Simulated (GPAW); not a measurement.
The system is Pb.

```
Pb
1.0
     0.00000    2.47502    2.47502
     2.47502    0.00000    2.47502
     2.47502    2.47502    0.00000
Pb
1
Cartesian
  0.0000 0.0000 0.0000
```

- Program: GPAW 26.7.0
- Task: relaxation of cell and atoms
- Functional: PBEsol
- Dispersion: D3(BJ)
- Potentials or basis: PAW data sets generated in the run's folder for this functional
- Cutoff: 600 eV
- Basis: pw
- k mesh: 9 × 9 × 9
- Occupations: fermi-dirac, width 0.05 eV
- Spin: no spin polarisation

At the start: pressure -3.3 GPa; volume 30.32 Å³/atom.

Where does the relaxation end?

Over 4 steps the energy falls by 21.3 meV/atom and the volume is 28.36 Å³/atom (-6.5 %); space group Fm-3m (No. 225, to 0.05 Å).

Step by step:
| step | energy change (eV) | largest force (eV/Å) | pressure (GPa) | volume (Å³) |
| --- | --- | --- | --- | --- |
| 1 | 0.0000 | 0.0000 | -3.29 | 30.32 |
| 2 | -0.0135 | 0.0000 | -2.11 | 29.52 |
| 3 | -0.0211 | 0.0000 | 0.23 | 28.24 |
| 4 | -0.0213 | 0.0000 | -0.01 | 28.36 |

Final structure:
```
Pb
1.0
     0.00000    2.42047    2.42047
     2.42047    0.00000    2.42047
     2.42047    2.42047    0.00000
Pb
1
Direct
  0.00000 0.00000 0.00000
```

The cell as given is a measured one (30.32 Å³/atom); PBEsol+D3(BJ) puts the equilibrium volume -6.5 % from it, thermal expansion not counted.

Caveat: the real-space grid changes only in steps as the cell moves; pairwise dispersion overbinds metals, which lowers pressure and volume.

Run time: the PBEsol+D3(BJ) cell relaxation behind this took 17 s of wall time on one thread of Intel Xeon 6975P-C (Granite Rapids). The host was shared, so the time is rough.
